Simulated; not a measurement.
**RbLuS2 under changes of volume**

One of the cells (26.253 Å³/atom); the others are scaled copies at fixed shape and fractional positions:

```
CELL_PARAMETERS angstrom
1.99550 1.15210 7.61267
-1.99550 1.15210 7.61267
0.00000 -2.30420 7.61267
ATOMIC_POSITIONS crystal
Lu 0.50000 0.50000 0.50000
Rb 0.00000 0.00000 0.00000
S 0.76970 0.76970 0.76970
S 0.23030 0.23030 0.23030
```

| Property | Result |
| --- | --- |
| Program | unnamed code |
| Functional | PBE |
| Potentials or basis | built-in PAW |
| Cutoff | 420 eV (not typed: the program's choice for these potentials) |
| k mesh | 8 × 8 × 8 |
| Occupations | fermi-dirac, width 0.05 eV |
| Spin | no spin polarisation |

| volume (Å³/atom) | energy over the lowest point (meV/atom) | pressure (GPa) | gap on the mesh (eV) | largest force (eV/Å) |
| --- | --- | --- | --- | --- |
| 24.677 | 22.19 | 4.3 | 2.16 | 0.262 |
| 25.202 | ? | ? | ? | ? |
| 25.727 | 3.26 | 1.6 | 2.26 | 0.037 |
| 26.253 | 0.00 | 0.4 | 2.30 | 0.065 |
| 26.778 | 0.34 | -0.6 | 2.34 | 0.160 |
| 27.303 | 3.93 | -1.6 | 2.38 | 0.248 |
| 27.828 | 10.47 | -2.4 | 2.41 | 0.331 |

Q: What does the run at 25.202 Å³/atom give?

A: Energy over the lowest point 10.52 meV/atom; pressure 2.9 GPa; gap on the mesh 2.21 eV; largest force 0.145 eV/Å.

Worked out: A Birch-Murnaghan fit of order 3 (a polynomial in V^(-2/3)) to the other rows has its minimum at 26.46 Å³/atom with B0 = V·E''(V) = 53 GPa and B' = 4.1 at fixed shape and positions, which overstates the stiffness. It gives 10.52 meV/atom at 25.202 Å³/atom, against the run's 10.52, and -dE/dV = 2.9 GPa, against 2.9. A straight line through the other rows of the gap, of slope 2.09 eV per unit of ln V, gives 2.21 eV, against the run's 2.21.

Energies are extrapolated to zero smearing.

Caveats: spin-orbit coupling is left out, which moves the levels of the heavy elements.

A mesh can miss the band edges.

Cost: 7 timed runs behind this (PBE single point; inputs of 4 atoms) needed 4.7 to 10 s of wall time each (median 8.2 s), on 2 threads of Intel Xeon at 2.7 GHz. Launch command: `dft run input.yaml --threads 2 --pin off --max-ram 5120MiB --backend cpu --events-out ev --progress --plain --runs-dir out`. The hosts were shared with other jobs. The program was a development build.
